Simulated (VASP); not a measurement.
# InHO2 (Pmn2_1) in VASP: further runs, part 2 of 2

VASP 6.6.1. Earlier steps stand in the parts before.

## (3) Single point, PBE

The input, INCAR:

```
PREC = Accurate ; ENCUT = 520
EDIFF = 1E-6 ; ISMEAR = 0
SIGMA = 0.1 ; LREAL = False
LASPH = True ; NELM = 100
ALGO = Fast ; ISIF = 2
LWAVE = False ; LCHARG = False
GGA = PE ; NBANDS = 36
```

The input, KPOINTS:

```
Automatic mesh
0
Gamma
  6 4 4
```

The input, POSCAR:

```
InHO2
1.0
    3.2700000000      0.0000000000      0.0000000000
    0.0000000000      4.5600000000      0.0000000000
    0.0000000000      0.0000000000      5.2600000000
In H O
2 2 4
Direct
    0.0000000000      0.7356200000      0.0000000000
    0.5000000000      0.2643800000      0.5000000000
    0.0000000000      0.7870000000      0.4800000000
    0.5000000000      0.2130000000      0.9800000000
    0.0000000000      0.9820000000      0.3640000000
    0.5000000000      0.0180000000      0.8640000000
    0.0000000000      0.5220000000      0.6380000000
    0.5000000000      0.4780000000      0.1380000000
```

Potentials or basis: VASP PAW PBE potentials, release 64 (In_d, H, O).

Launch:

```sh
$ cat potpaw_PBE.64/In_d/POTCAR potpaw_PBE.64/H/POTCAR potpaw_PBE.64/O/POTCAR > POTCAR
$ mpirun -np 1 vasp_std > vasp.out
```

OUTCAR:

```text
PREC = Accurate
   ENCUT = 520
   EDIFF = 1E-6
   ISMEAR = 0
   LREAL = False
   LASPH = True
   NELM = 100
   ISIF = 2
   GGA = PE

 ion  position               nearest neighbor table
   1  0.000  0.736  0.000-   7 2.14   8 2.14   8 2.14   6 2.20   6 2.20   5 2.22   2 3.77   2 3.77
                             2 3.77   2 3.77   2 3.92   2 3.92   2 3.92   2 3.92
   2  0.500  0.264  0.500-   8 2.14   7 2.14   7 2.14   5 2.20   5 2.20   6 2.22   1 3.77   1 3.77
                             1 3.77   1 3.77   1 3.92   1 3.92   1 3.92   1 3.92
   3  0.000  0.787  0.480-   5 1.08
   4  0.500  0.213  0.980-   6 1.08
   5  0.000  0.982  0.364-   3 1.08   2 2.20   2 2.20   1 2.22
   6  0.500  0.018  0.864-   4 1.08   1 2.20   1 2.20   2 2.22
   7  0.000  0.522  0.638-   1 2.14   2 2.14   2 2.14
   8  0.500  0.478  0.138-   2 2.14   1 2.14   1 2.14

  LATTYP: Found a simple orthorhombic cell.
 ALAT       =     3.2700000000
 B/A-ratio  =     1.3944954128
 C/A-ratio  =     1.6085626911

[... 199 lines left out ...]
 cond. band min:       6.7192593306   @ k =   0.0000   0.0000   0.0000
 fundamental gap:      2.1649908790
 Fermi energy:         5.0386821439

 k-point     1 :       0.0000    0.0000    0.0000
  band No.  band energies     occupation
      1     -13.9845      2.00000
      2     -13.3410      2.00000
      3     -11.6428      2.00000
      4     -11.6195      2.00000
      5      -7.8033      2.00000
      6      -7.5665      2.00000
[... 925 lines left out ...]
     35      17.2762      0.00000
     36      17.3159      0.00000

 [... further k-points ...]

------------------------ aborting loop because EDIFF is reached ----------------------------------------

  FORCE on cell =-STRESS in cart. coord.  units (eV):
  Direction    XX          YY          ZZ          XY          YZ          ZX
  --------------------------------------------------------------------------------------
  -------------------------------------------------------------------------------------
  Total        4.8668323      2.8998789      4.0392070      0.0000000      0.0000000      0.0000000
  in kB       99.4165357     59.2368711     82.5103348      0.0000000      0.0000000      0.0000000
  external PRESSURE =      80.3879139 kB  Pullay stress =       0.0000000 kB

 VOLUME and BASIS-vectors are now :
 -----------------------------------------------------------------------------
  energy-cutoff  :      520.00
  volume of cell :       78.43
      direct lattice vectors                 reciprocal lattice vectors
     3.270000000  0.000000000  0.000000000     0.305810398  0.000000000  0.000000000
     0.000000000  4.560000000  0.000000000     0.000000000  0.219298246  0.000000000
     0.000000000  0.000000000  5.260000000     0.000000000  0.000000000  0.190114068

 POSITION                                       TOTAL-FORCE (eV/Angst)
 -----------------------------------------------------------------------------------
      0.00000      3.35443      0.00000         0.000000     -0.153486     -0.008248
      1.63500      1.20557      2.63000         0.000000      0.153486     -0.008248
      0.00000      3.58872      2.52480         0.000000      0.289602     -0.038758
      1.63500      0.97128      5.15480         0.000000     -0.289602     -0.038758
      0.00000      4.47792      1.91464         0.000000     -0.681937      0.246473
      1.63500      0.08208      4.54464         0.000000      0.681937      0.246473
      0.00000      2.38032      3.35588         0.000000      0.314414     -0.199467
      1.63500      2.17968      0.72588         0.000000     -0.314414     -0.199467
 -----------------------------------------------------------------------------------
    total drift:                                0.000000     -0.000000      0.000364

  FREE ENERGIE OF THE ION-ELECTRON SYSTEM (eV)
  ---------------------------------------------------
  free  energy   TOTEN  =       -42.6578374557 eV

  energy  without entropy=      -42.6578374557  energy(sigma->0) =      -42.65783746
```

OSZICAR:

```text
N       E                     dE             d eps       ncg     rms          rms(c)
DAV:   1     0.645900274832E+03    0.64590E+03   -0.25116E+04  2624   0.198E+03
DAV:   2     0.515333370045E+02   -0.59437E+03   -0.55552E+03  2788   0.519E+02
DAV:   3    -0.434147608720E+02   -0.94948E+02   -0.92953E+02  2836   0.203E+02
DAV:   4    -0.484782179013E+02   -0.50635E+01   -0.50067E+01  3380   0.487E+01
DAV:   5    -0.486396283064E+02   -0.16141E+00   -0.16100E+00  3216   0.893E+00    0.175E+01
RMM:   6    -0.426166983444E+02    0.60229E+01   -0.15599E+01  3320   0.208E+01    0.602E+00
RMM:   7    -0.426602263230E+02   -0.43528E-01   -0.16929E+00  3506   0.942E+00    0.368E+00
RMM:   8    -0.426498440759E+02    0.10382E-01   -0.37940E-01  3638   0.368E+00    0.759E-01
RMM:   9    -0.426562905149E+02   -0.64464E-02   -0.61538E-02  3931   0.173E+00    0.321E-01
RMM:  10    -0.426583051165E+02   -0.20146E-02   -0.25057E-02  3893   0.819E-01    0.233E-01
RMM:  11    -0.426577628644E+02    0.54225E-03   -0.48744E-03  3565   0.534E-01    0.910E-02
RMM:  12    -0.426578086181E+02   -0.45754E-04   -0.16031E-03  3958   0.252E-01    0.101E-01
RMM:  13    -0.426578445686E+02   -0.35951E-04   -0.38098E-04  4213   0.104E-01    0.693E-02
RMM:  14    -0.426578352643E+02    0.93043E-05   -0.11230E-04  3402   0.671E-02    0.667E-02
RMM:  15    -0.426578397216E+02   -0.44573E-05   -0.36907E-05  4096   0.332E-02    0.227E-02
RMM:  16    -0.426578367003E+02    0.30213E-05   -0.12496E-05  3082   0.231E-02    0.343E-02
RMM:  17    -0.426578374557E+02   -0.75540E-06   -0.52866E-06  2961   0.136E-02
   1 F= -.42657837E+02 E0= -.42657837E+02  d E =-.513825E-13
```

Wall time 89 s (1 thread of AMD EPYC 7R13 (Zen 3), shared host); peak memory 0.2 GiB.

What came out:

```yaml
Free_energy: -42.6578 eV
Pressure: 8.0 GPa
Largest_force: 0.725 eV/Å
Band_gap_on_the_k_mesh: 2.17 eV, direct
```

Forces on the atoms (eV/Å):
```
In   0.000 -0.153 -0.008
In   0.000  0.153 -0.008
H    0.000  0.290 -0.039
H    0.000 -0.290 -0.039
O    0.000 -0.682  0.246
O    0.000  0.682  0.246
O    0.000  0.314 -0.199
O    0.000 -0.314 -0.199
```

Stress tensor (GPa, compression positive):
```
9.94 0.00 0.00
0.00 5.92 0.00
0.00 0.00 8.25
```

Levels at points of the mesh, in eV from the valence-band top:
| k point | band 24 | band 25 | band 26 | band 27 | band 28 | band 29 |
| --- | --- | --- | --- | --- | --- | --- |
| (0.00, 0.00, 0.00) | -0.03 | -0.02 | 0.00 | 2.17 | 7.08 | 7.25 |
| (0.50, 0.00, 0.00) | -1.55 | -0.44 | -0.44 | 6.75 | 6.75 | 9.32 |
| (0.00, 0.50, 0.00) | -0.45 | -0.28 | -0.15 | 4.83 | 5.01 | 7.09 |
| (0.50, 0.50, 0.00) | -0.59 | -0.19 | -0.19 | 6.95 | 6.95 | 9.12 |
| (0.00, 0.00, 0.50) | -0.68 | -0.04 | -0.04 | 5.03 | 5.03 | 9.29 |
| (0.50, 0.00, 0.50) | -0.49 | -0.08 | -0.08 | 7.00 | 7.00 | 7.65 |
| (0.00, 0.50, 0.50) | -0.40 | -0.34 | -0.34 | 5.95 | 5.95 | 6.88 |
| (0.50, 0.50, 0.50) | -1.08 | -0.42 | -0.42 | 6.19 | 6.19 | 8.70 |

Caveat: spin-orbit coupling is left out, which moves the levels of the heavy elements.
